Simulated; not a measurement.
Crystal: CsGeBr3.

```
Cs Br Ge
1.0
     3.96928    2.29167    3.33497
    -3.96928    2.29167    3.33497
     0.00000   -4.58333    3.33497
Cs Br Ge
1 3 1
Direct
  0.00130 0.00130 0.00130
  0.50547 0.02867 0.50547
  0.50547 0.50547 0.02867
  0.02867 0.50547 0.50547
  0.47708 0.47708 0.47708
```

The cell comes from a database or a generator and needn't be the stable form of this composition.

```yaml
Program: an electronic-structure code
Task: relaxation of cell and atoms
Functional: PBEsol
Potentials_or_basis: built-in PAW
Cutoff: "420 eV (not typed: the program's choice for these potentials)"
k_mesh: 5 × 5 × 5
Occupations: fermi-dirac, width 0.05 eV
Spin: no spin polarisation
```

At the start: volume 36.40 Å³/atom.

Question: Where does the relaxation end?

Answer: It ends after 7 steps and the volume is 33.02 Å³/atom (-9.3 %); space group R3m (No. 160, to 0.05 Å).

The path:
```tsv
step	energy change (eV)	largest force (eV/Å)	volume (Å³)
1	0.0000	0.1440	182.01
2	-0.0285	0.1463	176.39
3	-0.0569	0.0449	168.72
4	-0.0609	0.0068	165.93
5	-0.0613	0.0020	165.54
6	-0.0614	0.0027	165.11
7	-0.0600	0.0028	165.11
```

Final structure:
```
Cs Br Ge
1.0
     3.86909    2.23382    3.18388
    -3.86909    2.23382    3.18388
     0.00000   -4.46764    3.18388
Cs Br Ge
1 3 1
Direct
  0.00399 0.00399 0.00399
  0.50559 0.01249 0.50559
  0.50559 0.50559 0.01249
  0.01249 0.50559 0.50559
  0.49034 0.49034 0.49034
```

Caveat: the plane-wave basis is chosen anew once the cell has moved, so the energies of steps on either side of that aren't comparable; the PAW data sets come from PBE, with cores solved anew for the run's functional, which leaves a small shift of forces and pressure.

Timing: a run of the PBEsol cell relaxation behind this (5 atoms in its input) took 14 s on 2 threads of AMD EPYC 9R45 (Zen 5), with a peak memory of 0.53 GiB. The command was `dft run input.yaml --threads 2 --pin off --max-ram 5632MiB --backend cpu --events-out ev --progress --plain --runs-dir out`. The host was shared, so the time is rough. The program was a development build.
